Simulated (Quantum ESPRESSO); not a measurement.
# SiRu (Pm-3m) in Quantum ESPRESSO: a series of runs

The runs below take SiRu through relaxation of cell and atoms, with PBEsol.

All numbers are computed with Quantum ESPRESSO 7.5; they aren't measurements. Logs are shortened: lines on timing, memory, paths and dates and some standing lists are left out, and cuts for length are marked.

## 1. The structure

It takes space group Pm-3m (No. 221, cubic). Conventional cell: a = 2.916 Å, b = 2.916 Å, c = 2.916 Å, α = 90.00°, β = 90.00°, γ = 90.00°. Ru (site symmetry m-3m) is surrounded by 8 Si at 2.53 Å. Si (site symmetry m-3m) has 8 Ru at 2.53 Å as nearest neighbours.

The cell comes from a database or a generator and needn't be the stable form of this composition.

## 2. Relaxation of cell and atoms, PBEsol, target pressure 20 GPa, at which the enthalpy is minimised

pw.in reads:

```
&CONTROL
  calculation = 'vc-relax'
  prefix = 'pwscf'
  outdir = './tmp'
  pseudo_dir = './pseudo'
  tprnfor = .true.
  tstress = .true.
  disk_io = 'low'
  nstep = 40
  forc_conv_thr = 0.0004
  etot_conv_thr = 1d-05
/
&SYSTEM
  ibrav = 0
  nat = 2
  ntyp = 2
  ecutwfc = 69
  ecutrho = 506
  nbnd = 16
  input_dft = 'pbesol'
  occupations = 'smearing'
  smearing = 'fd'
  degauss = 0.00367493
/
&ELECTRONS
  conv_thr = 4d-10
  electron_maxstep = 120
  mixing_beta = 0.5
/
&IONS
  ion_dynamics = 'bfgs'
/
&CELL
  cell_dynamics = 'bfgs'
  press = 200
  press_conv_thr = 0.3
/
ATOMIC_SPECIES
Ru   101.0700 Ru_ONCV_PBE-1.0.oncvpsp.upf
Si    28.0850 Si.pbe-n-rrkjus_psl.1.0.0.UPF
CELL_PARAMETERS bohr
   5.5106758377    0.0000000000    0.0000000000
   0.0000000000    5.5106758377    0.0000000000
   0.0000000000    0.0000000000    5.5106758377
ATOMIC_POSITIONS bohr
Ru     0.0000000000    0.0000000000    0.0000000000
Si     2.7553379189    2.7553379189    2.7553379189
K_POINTS automatic
9 9 9 0 0 0
```

Potentials or basis: SSSP 1.3 efficiency PBE.

Launch:

```sh
> OMP_NUM_THREADS=1 pw.x -in pw.in > pw.out
```

pw.out:

```text
This program is part of the open-source Quantum ESPRESSO suite
     for quantum simulation of materials; please cite
         "P. Giannozzi et al., J. Phys.:Condens. Matter 21 395502 (2009);
         "P. Giannozzi et al., J. Phys.:Condens. Matter 29 465901 (2017);
         "P. Giannozzi et al., J. Chem. Phys. 152 154105 (2020);
     in publications or presentations arising from this work. More details at

     IMPORTANT: XC functional enforced from input :
     Exchange-correlation= PBESOL
                           (   1   4  10   8   0   0   0)
     Any further DFT definition will be discarded
     Please, verify this is what you really want

     Message from routine setup:
     using ibrav=0 with symmetry is DISCOURAGED, use correct ibrav instead

     G-vector sticks info
     --------------------
     sticks:   dense  smooth     PW     G-vecs:    dense   smooth      PW
     Sum        1225     673    197                32231    13037    2109

     Using Slab Decomposition

     bravais-lattice index     =            0
     lattice parameter (alat)  =       5.5107  a.u.
     unit-cell volume          =     167.3457 (a.u.)^3
     number of atoms/cell      =            2
     number of atomic types    =            2
     number of electrons       =        20.00
     number of Kohn-Sham states=           16
     kinetic-energy cutoff     =      69.0000  Ry
     charge density cutoff     =     506.0000  Ry
     scf convergence threshold =      4.0E-10
     mixing beta               =       0.5000
     number of iterations used =            8  plain     mixing
     energy convergence thresh.=      1.0E-05
     force convergence thresh. =      4.0E-04
     press convergence thresh. =      3.0E-01
     Exchange-correlation= PBESOL
                           (   1   4  10   8   0   0   0)
     nstep                     =           40

     celldm(1)=   5.510676  celldm(2)=   0.000000  celldm(3)=   0.000000
     celldm(4)=   0.000000  celldm(5)=   0.000000  celldm(6)=   0.000000

     crystal axes: (cart. coord. in units of alat)
               a(1) = (   1.000000   0.000000   0.000000 )
               a(2) = (   0.000000   1.000000   0.000000 )
               a(3) = (   0.000000   0.000000   1.000000 )

     reciprocal axes: (cart. coord. in units 2 pi/alat)
               b(1) = (  1.000000  0.000000  0.000000 )
               b(2) = (  0.000000  1.000000  0.000000 )
               b(3) = (  0.000000  0.000000  1.000000 )

     PseudoPot. # 1 for Ru read from file:
     Ru_ONCV_PBE-1.0.oncvpsp.upf
     Pseudo is Norm-conserving, Zval = 16.0
     Generated using ONCVPSP code by D. R. Hamann
     Using radial grid of 1458 points,  6 beta functions with:
                l(1) =   0
                l(2) =   0
                l(3) =   1
                l(4) =   1
                l(5) =   2
                l(6) =   2

     PseudoPot. # 2 for Si read from file:
     Si.pbe-n-rrkjus_psl.1.0.0.UPF
     Pseudo is Ultrasoft + core correction, Zval =  4.0
     Generated using "atomic" code by A. Dal Corso  v.5.1
     Using radial grid of 1141 points,  6 beta functions with:
                l(1) =   0
                l(2) =   0
                l(3) =   1
                l(4) =   1
                l(5) =   2
                l(6) =   2
[... 1493 lines left out ...]
     The G-vectors are recalculated for the final unit cell
     Results may differ from those at the preceding step.

     G-vector sticks info
     --------------------
     sticks:   dense  smooth     PW     G-vecs:    dense   smooth      PW
     Sum        1177     641    193                30047    12053    2103

     Using Slab Decomposition

     bravais-lattice index     =            0
     lattice parameter (alat)  =       5.5107  a.u.
     unit-cell volume          =     156.3051 (a.u.)^3
     number of atoms/cell      =            2
     number of atomic types    =            2
     number of electrons       =        20.00
     number of Kohn-Sham states=           16
     kinetic-energy cutoff     =      69.0000  Ry
     charge density cutoff     =     506.0000  Ry
     scf convergence threshold =      4.0E-12
     mixing beta               =       0.5000
     number of iterations used =            8  plain     mixing
     press convergence thresh. =      3.0E-01
     Exchange-correlation= PBESOL
                           (   1   4  10   8   0   0   0)

     celldm(1)=   5.510676  celldm(2)=   0.000000  celldm(3)=   0.000000
     celldm(4)=   0.000000  celldm(5)=   0.000000  celldm(6)=   0.000000

     crystal axes: (cart. coord. in units of alat)
               a(1) = (   0.977506   0.000000   0.000000 )
               a(2) = (   0.000000   0.977506   0.000000 )
               a(3) = (   0.000000   0.000000   0.977506 )

     reciprocal axes: (cart. coord. in units 2 pi/alat)
               b(1) = (  1.023012  0.000000  0.000000 )
               b(2) = (  0.000000  1.023012  0.000000 )
               b(3) = (  0.000000  0.000000  1.023012 )

     PseudoPot. # 1 for Ru read from file:
     Ru_ONCV_PBE-1.0.oncvpsp.upf
     Pseudo is Norm-conserving, Zval = 16.0
     Generated using ONCVPSP code by D. R. Hamann
     Using radial grid of 1458 points,  6 beta functions with:
                l(1) =   0
                l(2) =   0
                l(3) =   1
                l(4) =   1
                l(5) =   2
                l(6) =   2

     PseudoPot. # 2 for Si read from file:
     Si.pbe-n-rrkjus_psl.1.0.0.UPF
     Pseudo is Ultrasoft + core correction, Zval =  4.0
     Generated using "atomic" code by A. Dal Corso  v.5.1
     Using radial grid of 1141 points,  6 beta functions with:
                l(1) =   0
                l(2) =   0
                l(3) =   1
                l(4) =   1
                l(5) =   2
                l(6) =   2
     Q(r) pseudized with 0 coefficients

     atomic species   valence    mass     pseudopotential
     Ru               16.00   101.07000     Ru( 1.00)
     Si                4.00    28.08500     Si( 1.00)

     48 Sym. Ops., with inversion, found

   Cartesian axes

     site n.     atom                  positions (alat units)
         1        Ru     tau(   1) = (   0.0000000   0.0000000   0.0000000  )
         2        Si     tau(   2) = (   0.4887531   0.4887531   0.4887531  )

     number of k points=    35  Fermi-Dirac smearing, width (Ry)=  0.0037
                       cart. coord. in units 2pi/alat
        k(    1) = (   0.0000000   0.0000000   0.0000000), wk =   0.0027435
        k(    2) = (   0.0000000   0.0000000   0.1136679), wk =   0.0164609
        k(    3) = (   0.0000000   0.0000000   0.2273359), wk =   0.0164609
        k(    4) = (   0.0000000   0.0000000   0.3410038), wk =   0.0164609
        k(    5) = (   0.0000000   0.0000000   0.4546718), wk =   0.0164609
        k(    6) = (   0.0000000   0.1136679   0.1136679), wk =   0.0329218
[... 27 lines left out ...]
        k(   34) = (   0.3410038   0.4546718   0.4546718), wk =   0.0658436
        k(   35) = (   0.4546718   0.4546718   0.4546718), wk =   0.0219479

     Dense  grid:    30047 G-vectors     FFT dimensions: (  40,  40,  40)

     Smooth grid:    12053 G-vectors     FFT dimensions: (  30,  30,  30)

     Initial potential from superposition of free atoms

     starting charge      19.9989, renormalised to      20.0000
     Starting wfcs are   14 randomized atomic wfcs +    2 random wfcs

     Self-consistent Calculation

     iteration #  1     ecut=    69.00 Ry     beta= 0.50
     Davidson diagonalization with overlap
     c_bands:  1 eigenvalues not converged
     ethr =  1.00E-06,  avg # of iterations = 10.6

     total energy              =    -199.82056911 Ry
     estimated scf accuracy    <       0.04274906 Ry

     iteration #  2     ecut=    69.00 Ry     beta= 0.50
     Davidson diagonalization with overlap
     ethr =  2.14E-04,  avg # of iterations =  1.7
[... 251 lines left out ...]
          total   stress  (Ry/bohr**3)                   (kbar)     P=      199.81
   0.00135827   0.00000000   0.00000000          199.81        0.00        0.00
   0.00000000   0.00135827   0.00000000            0.00      199.81        0.00
   0.00000000   0.00000000   0.00135827            0.00        0.00      199.81

=------------------------------------------------------------------------------=
   JOB DONE.
=------------------------------------------------------------------------------=
```

Wall time 63 s (1 thread of Arm Neoverse V2, shared host); peak memory 0.16 GiB.

What came out:

```
Free energy                                            : -2718.7712 eV
Relaxed volume                                         : 11.58 Å³/atom
Relaxed cell                                           : a = 2.851 Å, b = 2.851 Å, c = 2.851 Å, α = 90.00°, β = 90.00°, γ = 90.00°
Space group after relaxing (to 0.05 Å)                 : Pm-3m (No. 221)
Energy change on relaxing (the enthalpy is what falls) : +44.0 meV/atom
Ionic steps                                            : 5
Pressure after relaxing                                : 20.0 GPa
Band gap on the k mesh                                 : none (metal or under the smearing width)
```

The path:
```csv
step,energy change (eV),largest force (eV/Å),pressure (GPa),volume (Å³)
1,0.0000,0.0000,-1.53,24.80
2,0.2626,0.0000,37.26,22.17
3,0.0752,0.0000,18.34,23.27
4,0.0872,0.0000,19.88,23.17
5,0.0881,0.0000,20.00,23.16
```

Final structure:
```yaml
crystal:
  lattice:
    - [2.85053, 0.00000, 0.00000]
    - [0.00000, 2.85053, 0.00000]
    - [0.00000, 0.00000, 2.85053]
  atoms:
    - { symbol: Ru, position: [0.00000, 0.00000, 0.00000] }
    - { symbol: Si, position: [0.50000, 0.50000, 0.50000] }
```

Caveat: the potentials were made for another functional, which shifts forces and pressure.

## 3. Relaxation of cell and atoms, PBEsol, target pressure 30 GPa, at which the enthalpy is minimised

Edit pw.in of step 2 so:

```diff
@@ -34,3 +34,3 @@
   cell_dynamics = 'bfgs'
-  press = 200
+  press = 300
   press_conv_thr = 0.3
```

Potentials or basis: SSSP 1.3 efficiency PBE.

Launch:

```sh
> OMP_NUM_THREADS=1 pw.x -in pw.in > pw.out
```

pw.out:

```text
This program is part of the open-source Quantum ESPRESSO suite
     for quantum simulation of materials; please cite
         "P. Giannozzi et al., J. Phys.:Condens. Matter 21 395502 (2009);
         "P. Giannozzi et al., J. Phys.:Condens. Matter 29 465901 (2017);
         "P. Giannozzi et al., J. Chem. Phys. 152 154105 (2020);
     in publications or presentations arising from this work. More details at

     IMPORTANT: XC functional enforced from input :
     Exchange-correlation= PBESOL
                           (   1   4  10   8   0   0   0)
     Any further DFT definition will be discarded
     Please, verify this is what you really want

     Message from routine setup:
     using ibrav=0 with symmetry is DISCOURAGED, use correct ibrav instead

     G-vector sticks info
     --------------------
     sticks:   dense  smooth     PW     G-vecs:    dense   smooth      PW
     Sum        1225     673    197                32231    13037    2109

     Using Slab Decomposition
[... 1650 lines left out ...]
        k(    3) = (   0.0000000   0.0000000   0.2293298), wk =   0.0164609
        k(    4) = (   0.0000000   0.0000000   0.3439947), wk =   0.0164609
        k(    5) = (   0.0000000   0.0000000   0.4586596), wk =   0.0164609
        k(    6) = (   0.0000000   0.1146649   0.1146649), wk =   0.0329218
[... 27 lines left out ...]
        k(   34) = (   0.3439947   0.4586596   0.4586596), wk =   0.0658436
        k(   35) = (   0.4586596   0.4586596   0.4586596), wk =   0.0219479

     Dense  grid:    29279 G-vectors     FFT dimensions: (  40,  40,  40)

     Smooth grid:    11753 G-vectors     FFT dimensions: (  30,  30,  30)

     Initial potential from superposition of free atoms

     starting charge      19.9989, renormalised to      20.0000
     Starting wfcs are   14 randomized atomic wfcs +    2 random wfcs

     Self-consistent Calculation

     iteration #  1     ecut=    69.00 Ry     beta= 0.50
     Davidson diagonalization with overlap
     c_bands:  1 eigenvalues not converged
     ethr =  1.00E-06,  avg # of iterations = 10.9

     total energy              =    -199.81491455 Ry
     estimated scf accuracy    <       0.04005660 Ry

     iteration #  2     ecut=    69.00 Ry     beta= 0.50
     Davidson diagonalization with overlap
     ethr =  2.00E-04,  avg # of iterations =  1.6
[... 258 lines left out ...]
          total   stress  (Ry/bohr**3)                   (kbar)     P=      299.81
   0.00203806   0.00000000   0.00000000          299.81        0.00        0.00
   0.00000000   0.00203806   0.00000000            0.00      299.81        0.00
   0.00000000   0.00000000   0.00203806            0.00        0.00      299.81

=------------------------------------------------------------------------------=
   JOB DONE.
=------------------------------------------------------------------------------=
```

Run time: 66 s. Hardware: 1 thread of Arm Neoverse V2, shared host; peak memory 0.16 GiB.

Results:

```
Free energy                                            : -2718.6781 eV
Relaxed volume                                         : 11.28 Å³/atom
Relaxed cell                                           : a = 2.826 Å, b = 2.826 Å, c = 2.826 Å, α = 90.00°, β = 90.00°, γ = 90.00°
Space group after relaxing (to 0.05 Å)                 : Pm-3m (No. 221)
Energy change on relaxing (the enthalpy is what falls) : +90.6 meV/atom
Ionic steps                                            : 5
Pressure after relaxing                                : 30.0 GPa
Band gap on the k mesh                                 : none (metal or under the smearing width)
```

The path:
```tsv
step	energy change (eV)	largest force (eV/Å)	pressure (GPa)	volume (Å³)
1	0.0000	0.0000	-1.53	24.80
2	0.6194	0.0000	63.03	21.02
3	0.1402	0.0000	25.92	22.80
4	0.1765	0.0000	29.56	22.59
5	0.1811	0.0000	30.01	22.56
```

Final structure:
```yaml
crystal:
  lattice:
    - [2.82574, 0.00000, 0.00000]
    - [0.00000, 2.82574, 0.00000]
    - [0.00000, 0.00000, 2.82574]
  atoms:
    - { symbol: Ru, position: [0.00000, 0.00000, 0.00000] }
    - { symbol: Si, position: [0.50000, 0.50000, 0.50000] }
```

Levels at points of the mesh, in eV from the Fermi level:
```csv
k point,band 8,band 9,band 10,band 11,band 12,band 13
"(0.00, 0.00, 0.00)",-1.19,-1.19,-1.19,2.73,2.73,2.73
```

Caveat: the potentials were made for another functional, which shifts forces and pressure.
